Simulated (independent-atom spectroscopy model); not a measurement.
## Microprobe k-ratios of HfSi₂

Material: HfSi₂, density 8.002 g/cm³ (from a cell in the Crystallography Open Database). k-ratios are calculated against notional pure-element standards by Monte Carlo with 8000 tracks; absorption is included, secondary fluorescence is not, and H to Be give no line.

Beam 20 keV at normal incidence, take-off angle 40°.

```tsv
line	mass share (%)	k-ratio	k / mass fraction	escaping fraction	mean depth (nm)
Hf Lα	76.1	0.687	0.90	0.96	260
Si Kα	23.9	0.128	0.53	0.37	360
```

Run: 0.81 s of CPU time on 1 thread of Intel(R) Xeon(R) Processor @ 2.60GHz (shared host), peak memory 0.87 GiB. The time includes the standards where they had not yet been cached.
